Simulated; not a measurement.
# NbIr (P4/mmm): settings compared, part 2 of 2

The steps go on from the part before.

## 4. Phonons, PBEsol

input.yaml

```yaml
crystal:
  lattice:
    - [2.850347435, 0.0, 0.0]
    - [0.0, 2.850347435, 0.0]
    - [0.0, 0.0, 3.861]
  atoms:
    - { symbol: Ir, position: [0.0, 0.0, 0.0] }
    - { symbol: Nb, position: [0.5, 0.5, 0.5] }
hamiltonian:
  xc: pbesol
  pseudopotentials: { kind: paw }
kpoints:
  mp_grid: { grid: [8, 8, 6] }
scf:
  occupations: { method: fermi_dirac, width: 0.05 }
phonons:
  method: dfpt
  qmesh: [2, 2, 2]
  temperatures: { t_max: 1000, t_step: 100 }
  qpath:
    path:
      - [[0.0, 0.0, 0.0], [0.0, 0.5, 0.0], [0.5, 0.5, 0.0], [0.0, 0.0, 0.0], [0.0, 0.0, 0.5], [0.0, 0.5, 0.5], [0.5, 0.5, 0.5], [0.0, 0.0, 0.5]]
      - [[0.0, 0.5, 0.0], [0.0, 0.5, 0.5]]
      - [[0.5, 0.5, 0.0], [0.5, 0.5, 0.5]]
    npoints: 8
```

Potentials or basis: built-in PAW.

Launch:

```
dft run input.yaml --threads 2 --pin off --max-ram 5632MiB --backend cpu --events-out ev --progress --plain --runs-dir out
```

Output:

```text
Warning: RAYON_NUM_THREADS=2 ignored (pool sized by the plan → 2); use --threads N
Engine: dft, aarch64-unknown-linux-gnu
Pseudopotentials: kind: paw
Pseudopotential: Ir, paw, valence charge 17, recommended cutoff 420 eV (normal), Ir.paw
Pseudopotential: Nb, paw, valence charge 13, recommended cutoff 420 eV (normal), Nb.paw
Functional definition: PBEsol
  exchange = pbesol_x
  correlation = pbesol_c
Crystal: 2 atoms, lattice volume = 31.369 Å³
Basis set: ecut = 420 eV, 625 PW (Γ), exchange–correlation on 40×40×54 points (8 copies of the dense FFT grid, shifted against one another)
Bands: 19, of which v1, the nominal top of the filled ones, is band 15 counted from 1 (14 counted from 0)
Symmetry: 16 space group operations
k-points: 60 of 384
Non-local potential: Ir, projectors of the file, l = 0: 3, l = 1: 2, l = 2: 2, l = 3: 1
Non-local potential: Nb, projectors of the file, l = 0: 3, l = 1: 2, l = 2: 2, l = 3: 1
PAW form: soft (Blöchl's): semilocal exchange-correlation on the pseudo side does not see the compensation charge
PAW frozen core: Ir, regenerated for the run's functional, and the local potential with it (the file was generated under x = pbe(κ = 0.804, μ = 0.2195149727645171), c = pbe(β = 0.06672455060314922))
PAW frozen core: Nb, regenerated for the run's functional, and the local potential with it (the file was generated under x = pbe(κ = 0.804, μ = 0.2195149727645171), c = pbe(β = 0.06672455060314922))
PAW one-centre angular grid: Ir, 590 points (default); XC on 64 Gauss nodes
PAW one-centre angular grid: Nb, 590 points (default); XC on 64 Gauss nodes
Initial density: superposition of atomic densities (neutral atoms: chi_scale 0, normalization atom), corrected by the library's trained network
Initial wavefunctions: pseudopotential atomic-orbital guess
Functional: x = pbesol(κ = 0.804, μ = 0.12345679012345678), c = pbesol(β = 0.046)
SCF iter   1: F=—  HF=-16295.550118 eV  |F-HF|=—  |Δ(HF+E_count)|=         —  Δρ=5.96e-3  dr2=1.14e-2  ethr=1.77e-3  ⟨swp⟩=4.4  Hψ=4586  notcnv=0
preconditioner: auto → none  [metal: Δε(μ)=0.017 eV  Ē_g=5.744 eV  σ=0.050 eV  W_gap=0.09  n_scr=6 (ndim 8)  ℏωp=24.8 eV  f_vac=0.000  D(μ)=2.28/eV (n_scr^D=28)  sad-step TF]
SCF iter   2: F=—  HF=-16295.550980 eV  |F-HF|=—  |Δ(HF+E_count)|=   8.62e-4  Δρ=3.76e-3  dr2=5.47e-3  ethr=3.80e-5  ⟨swp⟩=1.6  Hψ=1730  notcnv=0
SCF iter   3: F=—  HF=-16295.550479 eV  |F-HF|=—  |Δ(HF+E_count)|=   5.01e-4  Δρ=4.01e-4  dr2=4.21e-5  ethr=1.82e-5  ⟨swp⟩=1.5  Hψ=1202  notcnv=0
SCF iter   4: F=—  HF=-16295.550482 eV  |F-HF|=—  |Δ(HF+E_count)|=   2.82e-6  Δρ=8.72e-5  dr2=1.57e-6  ethr=1.40e-7  ⟨swp⟩=2.0  Hψ=1462  notcnv=0
SCF iter   5: F=—  HF=-16295.550480 eV  |F-HF|=—  |Δ(HF+E_count)|=   1.64e-6  Δρ=1.39e-5  dr2=3.50e-8  ethr=5.24e-9  ⟨swp⟩=2.3  Hψ=1693  notcnv=0
SCF iter   6: F=—  HF=-16295.550480 eV  |F-HF|=—  |Δ(HF+E_count)|=   1.09e-8  Δρ=4.22e-6  dr2=2.40e-9  ethr=1.17e-10  ⟨swp⟩=2.0  Hψ=1953  notcnv=0
SCF iter   7: F=—  HF=-16295.550480 eV  |F-HF|=—  |Δ(HF+E_count)|=  1.76e-10  Δρ=6.08e-7  dr2=1.56e-10  ethr=8.00e-12  ⟨swp⟩=2.4  Hψ=1506  notcnv=0
SCF iter   8: F=-16295.550480 eV  HF=-16295.550480 eV  |F-HF|=9.09e-12  |Δ(HF+E_count)|=  4.55e-11  Δρ=1.40e-7  dr2=5.31e-12  ethr=1.00e-12  ⟨swp⟩=3.9  Hψ=5072  notcnv=0
SCF 1 converged in 8 iterations: F = -16295.550480 eV  dr2 = 5.31e-12
Initial density: read from a saved state, or passed on in memory by an earlier SCF of this step, an earlier step, the calling program or the single point that the run made first
iter 1 solved again at ethr=2.07e-8 eV; its pass at ethr=3.10e-3 eV (dr2=6.22e-6 eV) is discarded
SCF iter   1: F=—  HF=-16295.550479 eV  |F-HF|=—  |Δ(HF+E_count)|=         —  Δρ=2.76e-7  dr2=1.37e-11  ethr=2.07e-8  ⟨swp⟩=3.2  Hψ=7825  notcnv=0
eigensolver tolerance schedule: the retry pair's looser diagonalisation over-reported the residual by 454764.84 of it (diagonalisation noise at an unbounded share of the residual, at the tolerance the schedule requests for it); recorded, not acted on — ethr = c·dr2/N_el stays at c = 1.0e-1
preconditioner: auto → none  [metal: Δε(μ)=0.004 eV  Ē_g=5.722 eV  σ=0.050 eV  W_gap=0.02  n_scr=6 (ndim 8)  ℏωp=24.8 eV  f_vac=0.000  D(μ)=2.38/eV (n_scr^D=28)]
SCF iter   2: F=—  HF=-16295.550480 eV  |F-HF|=—  |Δ(HF+E_count)|=   5.21e-7  Δρ=1.68e-7  dr2=6.84e-12  ethr=1.00e-12  ⟨swp⟩=2.9  Hψ=2507  notcnv=0
[... 14 lines left out ...]
NSCF: frozen V_eff on 200 k-points
DFPT response loops at q = (0, 0, -0.5) (fractional): mixed as the last ones told, above
NSCF: frozen V_eff on 200 k-points
DFPT response loops at q = (0, -0.5, 0) (fractional): mixed as the last ones told, above
NSCF: frozen V_eff on 200 k-points
DFPT response loops at q = (0, -0.5, -0.5) (fractional): mixed as the last ones told, above
NSCF: frozen V_eff on 200 k-points
DFPT response loops at q = (-0.5, -0.5, 0) (fractional): mixed as the last ones told, above
NSCF: frozen V_eff on 200 k-points
DFPT response loops at q = (-0.5, -0.5, -0.5) (fractional): mixed as the last ones told, above
SCF converged after 8 iterations
Free energy (F): -16295.550480 eV
Harris-Foulkes:  -16295.550480 eV  (|F-HF|=9.09e-12)
Internal energy: -16295.531887 eV  (E = F + TS)
E sigma→0 (E₀):  -16295.541184 eV
Entropy (-TS):   -0.018593 eV (-9.296 meV/atom)
Fermi energy:    21.629741 eV
--- Per-component energies (eV) ---
  E_band       = -164.489074
  E_kinetic    = 1018.555948
  E_local      = -1858.811604  (includes V_loc(G=0)·N_el)
  E_nonlocal   = 196.556893
  E_hartree    = 667.833588
  E_xc         = -441.783700
  E_vxc        = -513.252790  (∫ρ·V_xc dr)
  E_paw        = -12106.244961  (= ΣΔE_a)
  E_vpaw       = -343.204703  (= ΣTr[D̂ρ^β])
  E_aug_tail   = 0.000067  (compensation charges beyond the density's cutoff)
  E_ewald      = -3772.092111
  E_core_change = 0.453994  (= ΣΔE_core)
  E_smearing   = -0.018593  (= −TS)
  E_closure    = 0.000000  (closes the sum)
  Σ components = -16295.550480   (vs F -16295.550480, Δ=0.00e0)
--- Band table (eV; the first three rows and the last of 60) ---
  k-point 0: bands = ["-70.3174", "-33.0873", "-27.2115", "-27.0385", "-27.0385", "-9.2122", "-8.6768", "-8.6768", "13.1522", "15.7519", "16.1711", "19.4118", "19.4118", "20.7094", "21.4155", "23.1823", "25.4841", "26.1092", "26.1745"]
  k-point 1: bands = ["-70.3174", "-33.0893", "-27.2074", "-27.0382", "-27.0382", "-9.2393", "-8.6788", "-8.6788", "13.5511", "16.0002", "16.3285", "19.5883", "19.5883", "20.3584", "21.4714", "22.5970", "24.5027", "25.4119", "25.4119"]
  k-point 2: bands = ["-70.3173", "-33.0934", "-27.1993", "-27.0377", "-27.0377", "-9.2930", "-8.6828", "-8.6828", "14.5570", "16.6153", "16.7291", "19.6027", "20.0354", "20.0354", "20.9020", "21.5908", "23.1600", "24.1017", "24.1017"]
  k-point 59: bands = ["-70.2951", "-32.8632", "-27.2658", "-27.2658", "-27.1630", "-9.5312", "-9.5312", "-9.0688", "17.0467", "18.0132", "18.2295", "18.2295", "19.5123", "19.5123", "20.3690", "23.1092", "24.1586", "27.6480", "28.3411"]
--- Phonons (Γ-DFPT): 4 representative perturbations + reference (Σ response iterations 12) ---
  ASR residual: 6.872e-4 → 0.000e0 eV/Å²; symmetrization residual: 1.941e-5 eV/Å²
  ASR residual per site (eV/Å²): 6.87e-4 3.65e-4
  Γ frequencies (cm⁻¹): 0.00 0.00 0.00 144.02 144.02 201.14
--- Phonons (arbitrary-q DFPT): 6 irreducible q on the 2×2×2 mesh ---
  q = [0.0000, 0.0000, 0.0000] (star 1, of the zone-centre solve; hermiticity 4.17e-6, symmetrization 2.73e-13): 0.00 0.00 0.00 144.02 144.02 201.14
  q = [0.0000, 0.0000, -0.5000] (star 1, 4 solved perturbations in 320 linear systems a pass and spin channel, the states on 100 of 384 k-point pairs; hermiticity 2.77e-14, symmetrization 3.16e-13): 84.54 84.54 117.37 131.59 131.59 219.05
  q = [0.0000, -0.5000, 0.0000] (star 2, 6 solved perturbations on 100 of 384 k-point pairs; hermiticity 7.74e-9, symmetrization 5.47e-9): 103.16 114.28 118.48 160.38 171.68 271.56
  q = [0.0000, -0.5000, -0.5000] (star 2, 6 solved perturbations on 100 of 384 k-point pairs; hermiticity 3.46e-6, symmetrization 8.36e-15): 92.67 102.27 106.38 116.76 189.95 239.95
  q = [-0.5000, -0.5000, 0.0000] (star 1, 4 solved perturbations in 320 linear systems a pass and spin channel, the states on 100 of 384 k-point pairs; hermiticity 2.09e-6, symmetrization 4.21e-11): 98.98 124.42 154.81 154.81 245.43 245.43
  q = [-0.5000, -0.5000, -0.5000] (star 1, 4 solved perturbations in 320 linear systems a pass and spin channel, the states on 100 of 384 k-point pairs; hermiticity 9.78e-9, symmetrization 5.13e-9): 132.73 133.13 164.89 164.89 262.23 262.23
  sum rule: each row above includes the acoustic sum rule's correction from the zone centre's row sums; it moved no ω² by more than (1.03 cm⁻¹)²
  mesh force constants: q→R imaginary residual 1.57e-17; ASR residual 6.872e-4 → 0.000e0 eV/Å²; symmetrization residual 5.329e-15 eV/Å²
  interpolated dispersion: 75 rows × 6 modes
  density of states and harmonic sums: on the 22×22×16 q-mesh, interpolated from the force constants of a 2×2×2 supercell (no non-analytic term)
  largest difference from the sums on the solved wave vectors: F 6.29e-2 eV, S 9.52e-5 and C_V 3.23e-5 eV/K
  zero-point energy: 0.056251 eV/cell   skipped modes (ω ≤ 0): 3   left out of the sums: 6.46e-5 of the cell's modes: C_V's classical limit lies that fraction below 3 k_B per atom; for a crystal, a wire or a layer, F and S can be off by more, and a phonons.interpolated_qmesh denser along its periods is the remedy for the sampling
```

Run time: 61 s. Hardware: 2 threads of Arm Neoverse V2, shared host; peak memory 0.53 GiB.

Results:

- Free energy: -16295.5505 eV
- Band gap on the k mesh: none (metal or under the smearing width)
- Highest phonon frequency: 272 cm⁻¹

Levels at points of the mesh, in eV from the Fermi level:
```csv
k point,band 11,band 12,band 13,band 14,band 15,band 16,band 17,band 18,band 19
"(0.00, 0.00, 0.00)",-5.46,-2.22,-2.22,-0.92,-0.21,1.55,3.85,4.48,4.54
"(0.00, 0.00, -0.50)",-4.54,-2.48,-1.94,-1.28,-1.28,0.03,0.98,1.81,1.81
"(0.00, -0.50, 0.00)",-3.41,-3.24,-1.81,-1.72,-1.55,-0.97,1.18,2.71,2.82
"(0.00, -0.50, -0.50)",-2.58,-2.55,-2.32,-0.42,0.54,1.29,1.71,3.61,4.43
"(-0.50, -0.50, 0.00)",-5.29,-5.29,1.47,2.12,2.92,2.92,4.33,4.36,4.36
"(-0.50, -0.50, -0.50)",-3.40,-3.40,-2.12,-2.12,-1.26,1.48,2.53,6.02,6.71
```

Phonon frequencies in cm⁻¹ (negative: imaginary):
```tsv
q point	frequencies
(0.000, 0.000, 0.000)	0 0 0 144 144 201
(0.000, 0.000, -0.500)	85 85 117 132 132 219
(0.000, -0.500, 0.000)	103 114 118 160 172 272
(0.000, -0.500, -0.500)	93 102 106 117 190 240
(-0.500, -0.500, 0.000)	99 124 155 155 245 245
(-0.500, -0.500, -0.500)	133 133 165 165 262 262
```

Caveat: the q mesh is small, so phonon branches between its points and thermal values are rough; the PAW data sets come from PBE, with cores solved anew for the run's functional, which leaves a small shift of forces and pressure. Spin-orbit coupling is left out, which matters for the levels of Ir.

## 5. The runs side by side

```tsv
task	level	spin	k mesh	atoms under strain	points for each segment of the path	q mesh	gap on the mesh (eV)	pressure (GPa)
elastic constants	LDA	off	8 × 8 × 6	clamped	-	-	none	-7.0
band structure	PBE	SOC, no magnetisation	9 × 9 × 7	-	14	-	none	6.3
phonons	PBEsol	off	8 × 8 × 6	-	8	2 × 2 × 2	none	-
```

Alike in all rows: potentials or basis built-in PAW; cell as given; cutoff (eV) 420; smearing fermi-dirac 0.05 eV.

Caveats: the PAW data sets come from PBE, with cores solved anew for the run's functional, which leaves a small shift of forces and pressure (some runs); the cell is more than 3 GPa from zero pressure, which shifts response properties (some runs); elastic constants of metals need much finer meshes, so these are rough (some runs).

Total energies depend on the potentials used, so only differences within one code and one set of settings carry meaning.
